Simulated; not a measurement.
Input of a run:

Contents of input.yaml:

```yaml
crystal:
  lattice:
    - [0.0, 3.2825, 3.2825]
    - [3.2825, 0.0, 3.2825]
    - [3.2825, 3.2825, 0.0]
  atoms:
    - { symbol: Bi, position: [0.5, 0.5, 0.5] }
    - { symbol: La, position: [0.0, 0.0, 0.0] }
hamiltonian:
  xc: lda
  pseudopotentials: { kind: paw }
kpoints:
  mp_grid: { grid: [7, 7, 7] }
scf:
  occupations: { method: fermi_dirac, width: 0.05 }
output:
  forces: true
  stress: true
  eigenvalues: true
relax:
  f_tol: 0.01
  max_steps: 40
  cell: { stress_tol: 0.05 }
```

Potentials or basis: built-in PAW.

Command:

```console
$ dft run input.yaml --threads 2 --pin off --max-ram 5632MiB --backend cpu --events-out ev --progress --plain --runs-dir out
```

Estimate the band gap on the k mesh.

none (metal or under the smearing width).

Estimate the space group after relaxing (to 0.05 Å).

Fm-3m (No. 225).

Predict the relaxed volume.

34.41 Å³/atom.

The path:
```
step  energy change (eV)  largest force (eV/Å)  volume (Å³)
   1              0.0000                0.0000        70.74
   2             -0.0059                0.0000        67.52
   3             -0.0098                0.0000        68.81
   4             -0.0096                0.0000        68.81
```

Caveat: the plane-wave basis is chosen anew once the cell has moved, so the energies of steps on either side of that aren't comparable; spin-orbit coupling is left out, which moves the levels of the heavy elements; the PAW data sets come from PBE, with cores solved anew for the run's functional, which leaves a small shift of forces and pressure. Zero-point motion and thermal expansion aren't in these numbers.

Timing: the LDA cell relaxation behind this (2 atoms in its input) took 1.4 s on 2 threads of AMD EPYC 9R45 (Zen 5), with a peak memory of 0.43 GiB. The host was shared, and the program was a development build.
